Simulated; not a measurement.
# Li3Sb: the effect of functional

Crystal: Li3Sb.

```xyz
4
Lattice="0.0000 3.3366 3.3366 3.3366 0.0000 3.3366 3.3366 3.3366 0.0000" Properties=species:S:1:pos:R:3 pbc="T T T"
Sb    0.0000    0.0000    0.0000
Li    1.6683    1.6683    1.6683
Li    5.0050    5.0050    5.0050
Li    3.3366    3.3366    3.3366
```

The cell comes from a database or a generator and needn't be the stable form of this composition.

The cell isn't the ideal one: volume scaled by 1.06.

Alike in all runs:

| Property | Result |
| --- | --- |
| Program | unnamed code |
| Task | single point |
| Potentials or basis | all-electron LAPW, scalar-relativistic |
| Basis error allowed | 0.002 eV/atom |
| k mesh | 7 × 7 × 7 |
| Occupations | fermi-dirac, width 0.05 eV |
| Spin | no spin polarisation |

```csv
functional,cutoff,gap on the mesh (eV),pressure (GPa)
LDA,131 eV (chosen from the basis error),0.80,-3.8
PBEsol,130 eV (chosen from the basis error),?,?
r2SCAN,130 eV (chosen from the basis error),1.18,-1.7
```

**Question.** What does the run with functional PBEsol give?

**Answer.** gap on the mesh 0.78 eV; pressure -2.4 GPa.

Caveats: spin-orbit coupling is left out, which moves the levels of the heavy elements; an odd mesh through Γ misses points on the zone boundary, where band edges often lie.

Wall-clock times with 4 atoms in the input: LDA single point, 1.1 s; PBEsol single point, 1.2 s; r2SCAN single point, 1.7 s. They ran on 2 threads of Intel Xeon 6975P-C (Granite Rapids). Launch command: `dft run input.yaml --threads 2 --pin off --max-ram 6144MiB --backend cpu --events-out ev --progress --plain --runs-dir out`. This isn't a like-for-like benchmark. The hosts were shared, and the program was a development build.
